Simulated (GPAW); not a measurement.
Runs of GPAW 26.7.0 on Ga. The cell holds a slab with vacuum, 6 atoms: a = 2.985 Å, b = 2.985 Å, c = 24.928 Å, α = 90.00°, β = 90.00°, γ = 83.39°. The slab is cut from a database's or a generator's crystal, which needn't be the stable form of the element.

```csv
task,level,potentials or basis,cell,series job,gap on the mesh (eV),work function (eV)
relaxation of the atoms,PBEsol,"PAW data sets generated in the run's folder for this functional, pw","atoms relaxed from: the (1 1 0) slab of Ga, cut from the database cell, not relaxed",-,none,4.26
relaxation of the atoms,RPBE,"the program's PAW data sets (release 1.2.1) made for this functional, pw","atoms relaxed from: the (1 1 0) slab of Ga, cut from the database cell, not relaxed",-,none,3.85
relaxation of the atoms,r2SCAN,"GPAW PAW data sets (gpaw-data 1.2.1), pw","atoms relaxed from: the (1 1 0) slab of Ga, cut from the database cell, not relaxed",-,none,4.35
relaxation of the atoms,LDA,"the program's PAW data sets (release 1.2.1) made for this functional, pw","atoms relaxed from: the (1 1 0) slab of Ga, cut from the database cell, not relaxed",-,none,(a)
```

Alike in all rows: no spin polarisation; k mesh 9 × 9 × 1; cutoff (eV) 450; smearing fermi-dirac 0.05 eV.

Problem. Estimate the missing entries.

Solution. (a) 4.50.

Caveats: the real-space grid changes only in steps as the cell moves.

A k mesh can miss the band edges, and the runs leave out spin-orbit coupling on Ga.

A gap of «none» marks a metal or a gap under the smearing width.

Runs at the PBE level aren't shown here.

Wall times with 6 atoms in the input: LDA relaxation, 7.6 min; PBEsol relaxation, 10 min; RPBE relaxation, 17 min; r2SCAN relaxation, 29 min. They ran on one thread of Arm Neoverse V1. Each time covers all that its run computed. The hosts were shared, so the times are rough.
